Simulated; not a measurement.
**HfOs, single run**

The command:

```bash
dft run input.yaml --threads 1 --pin off --max-ram 2560MiB --backend cpu --events-out ev --progress --plain --runs-dir out
```

The input file (plane waves):

```yaml
crystal:
  lattice:
    - [3.291397, 0.0, 0.0]
    - [0.0, 3.291397, 0.0]
    - [0.0, 0.0, 3.291397]
  atoms:
    - { symbol: Os, position: [0.5, 0.5, 0.5] }
    - { symbol: Hf, position: [0.0, 0.0, 0.0] }
  symmetry: { tolerance: 0.0003 }
kpoints:
  mp_grid: { grid: [6, 6, 6], shift: [0, 0, 0] }
magnetization:
  spin_polarized: false
scf:
  occupations: { method: fermi_dirac }
  mixing: { preconditioner: resta }
hamiltonian:
  pseudopotentials: { kind: paw }
  xc: pbe
  hubbard: { sites: [{ species: Os, l: d, u_eff: 6.0 }], double_counting: amf }
basis:
  ecutwfc: "51.4 Ry"
output:
  forces: true
  stress: true
  eigenvalues: true
```

Origin of the cell: a database entry, scaled a little.

The smearing width isn't typed, so it takes its default of 0.1 eV.

Output (shortened):

```
Os: projections on atomic orbitals take those of the free atom [Kr 4d10 4f14] 5s2 5p6 5d6 6s2, of charge +0.00 (hamiltonian.pseudopotentials.projection_atoms); the dataset's partial waves lea […]
Hf: projections on atomic orbitals take those of the free atom [Kr 4d10] 4f14 5s2 5p6 5d2 6s2, of charge +0.00 (hamiltonian.pseudopotentials.projection_atoms); the dataset's partial waves lea […]
Pseudopotentials: kind: paw
Pseudopotential: Os, paw, valence charge 16, recommended cutoff 420 eV (normal), Os.paw
Pseudopotential: Hf, paw, valence charge 26, recommended cutoff 420 eV (normal), Hf.paw
Functional definition: PBE
  exchange = pbe_x(kappa = kappa, mu = beta*pi^2/3)
  correlation = pbe_c(beta = beta)
Crystal: 2 atoms, lattice volume = 35.657 Å³
Basis set: ecut = 699.332627 eV, 1503 PW (Γ), exchange–correlation on 60×60×60 points (8 copies of the dense FFT grid, shifted against one another)
Bands: 26, of which v1, the nominal top of the filled ones, is band 21 counted from 1 (20 counted from 0)
Symmetry: 48 space group operations
[… 6 lines left out …]
Initial density: superposition of atomic densities (chi_scale 0.1, normalization cell, long waves kept (reshape's long-wave potential 0.00 eV rms))
Functional: x = pbe(κ = 0.804, μ = 0.219515), c = pbe(β = 0.066725)
SCF iter   1: F=—  HF=-27109.906364 eV  Δρ=1.66e-1  dr2=1.81e1
SCF iter   2: F=—  HF=-27117.215481 eV  Δρ=2.65e-1  dr2=4.92e1  recentre
SCF iter   3: F=—  HF=-27107.508573 eV  Δρ=4.08e-2  dr2=3.36e-1  defer=5
SCF iter   4: F=—  HF=-27107.733773 eV  Δρ=2.41e-2  dr2=7.88e-2
SCF iter   5: F=—  HF=-27107.962486 eV  Δρ=1.16e-2  dr2=3.76e-2
SCF iter   6: F=—  HF=-27107.951251 eV  Δρ=6.36e-3  dr2=5.71e-3
SCF iter   7: F=—  HF=-27107.955626 eV  Δρ=4.25e-3  dr2=7.28e-3
SCF iter   8: F=—  HF=-27107.956264 eV  Δρ=2.59e-3  dr2=3.30e-3
SCF iter   9: F=—  HF=-27107.956653 eV  Δρ=1.37e-4  dr2=8.79e-6
SCF iter  10: F=—  HF=-27107.956650 eV  Δρ=3.62e-5  dr2=4.56e-7
SCF iter  11: F=-27107.956650 eV  HF=-27107.956650 eV  Δρ=1.41e-5  dr2=5.10e-8
SCF 1 converged in 11 iterations: F = -27107.956650 eV  dr2 = 5.10e-8
SCF converged after 11 iterations
Free energy (F): -27107.956650 eV
Harris-Foulkes:  -27107.956650 eV  (|F-HF|=4.86e-8)
Internal energy: -27107.948035 eV  (E = F + TS)
E sigma→0 (E₀):  -27107.952343 eV
Entropy (-TS):   -0.008615 eV (-4.308 meV/atom)
Fermi energy:    22.745535 eV
--- Per-component energies (eV) ---
  E_band       = -10.190990
  E_kinetic    = 983.854460
  E_local      = -5781.166390  (includes V_loc(G=0)·N_el)
  E_nonlocal   = -1245.404162
  E_hartree    = 2686.712440
  E_xc         = -566.547546
  E_vxc        = -549.822912  (∫ρ·V_xc dr)
  E_hubbard    = -1.280376  (on-site DFT+U / exact-exchange correction)
  E_vhub       = -2.560735  (the Hubbard potential's part of the band-sum identity)
  E_paw        = -15940.161568  (= ΣΔE_a)
  E_vpaw       = 1211.464230  (= ΣTr[D̂ρ^β])
  E_aug_tail   = -0.000054  (compensation charges beyond the density's cutoff)
  E_ewald      = -7243.954840
  E_smearing   = -0.008615  (= −TS)
  Σ components = -27107.956650   (vs F -27107.956650, Δ=0.00e0)
DFT+U double counting: amf (around mean field; hamiltonian.hubbard.double_counting)
--- Forces (eV/Å), atoms counted from 1 ---
  atom   1  Os     0.000000    -0.000000    -0.000000
  atom   2  Hf    -0.000000    -0.000000     0.000000
  max |Σ_I F_I| component: 0.0 eV/Å
--- Stress (GPa, compression-positive) ---
       -0.465217       0.000000       0.000000
        0.000000      -0.465217       0.000000
        0.000000       0.000000      -0.465217
  P = ⅓ Tr σ = -0.4652 GPa (-4.652 kbar)
Occupation matrices written to <dir>
```

Caveats: no moments, though an odd count or open d shells may carry them; no spin-orbit coupling, though heavy elements are present; the k mesh is coarse if the cell is a metal.

The run took 3.6 s on 1 thread of Intel(R) Xeon(R) 6975P-C (Granite Rapids) (shared host), peak memory 0.41 GiB, from the program's own first density.
